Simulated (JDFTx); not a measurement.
Runs of JDFTx 1.7.0 (patched build) on Si. The structure is cubic, space group Fd-3m (No. 227). Conventional cell: a = 5.444 Å, b = 5.444 Å, c = 5.444 Å, α = 90.00°, β = 90.00°, γ = 90.00°. Si (site symmetry -43m) has 4 Si at 2.36 Å as nearest neighbours. 

```tsv
task	level	potentials or basis	cell	k mesh	cutoff (eV)	density cutoff over wavefunction cutoff	max SCF steps	SCF threshold on the energy	solver of the electrons	further solve for the empty bands	mesh quality	gap on the mesh (eV)	pressure (GPa)	V0 of scaled cells (Å³/atom)	B0 (GPa)
single point	LDA	PseudoDojo-SR-LDA-0.4.1-standard	as given	8 × 8 × 8	435	8	100	1e-09 Ha	scf	yes	not flagged	(b)	-2.5	-	-
relaxation of cell and atoms	LDA	PseudoDojo-SR-LDA-0.4.1-standard	relaxed	8 × 8 × 8	435	8	100	1e-10 Ha	scf	no	not flagged	0.50	0.0	-	-
single point	PBEsol	PseudoDojo-SR-PBEsol-0.4.1-standard	as given	8 × 8 × 8	490	8	100	1e-09 Ha	scf	no	not flagged	0.52	-0.6	-	-
single point	r2SCAN	SG15-PBE-1.2	as given	8 × 8 × 8	1088	8	100	1e-09 Ha	scf	yes	not flagged	(c)	(d)	-	-
equation of state	PBE	PseudoDojo-SR-PBE-0.5-standard	as given	8 × 8 × 8	490	4	100	1e-08 Ha	scf	-	not flagged	-	-	20.45	88
equation of state	RPBE	PseudoDojo-SR-PBE-0.5-standard	as given	8 × 8 × 8	490	8	100	1e-09 Ha	scf	-	not flagged	-	-	20.59	86
single point	PBE	PseudoDojo-SR-PBE-0.5-standard	as given	8 × 8 × 8	490	4	100	1e-08 Ha	scf	yes	not flagged	(a)	1.3	-	-
```

Alike in all rows: no spin polarisation; smearing fermi-dirac 0.05 eV.

Q: Fill in the values left out.

A: (a) 0.62; (b) 0.54; (c) 0.76; (d) 0.8.

Caveats: the empty levels aren't tightly converged (some runs); the potentials were made for another functional, which shifts forces and pressure (some runs).

A k mesh can miss the band edges.

Not every run made on this cell is shown here.

Wall times with 2 atoms in the input, where recorded: PBE single point, 10 s; PBEsol single point, 14 s; LDA single point, 24 s; LDA cell relaxation, 42 s; r2SCAN single point, 5.9 min. They ran on one thread of various Arm Neoverse processors. Launch command: `jdftx -c 1 -i Si.in -o Si.out`. The times give a sense of scale, and aren't a controlled comparison. The hosts were shared, so the times are rough.
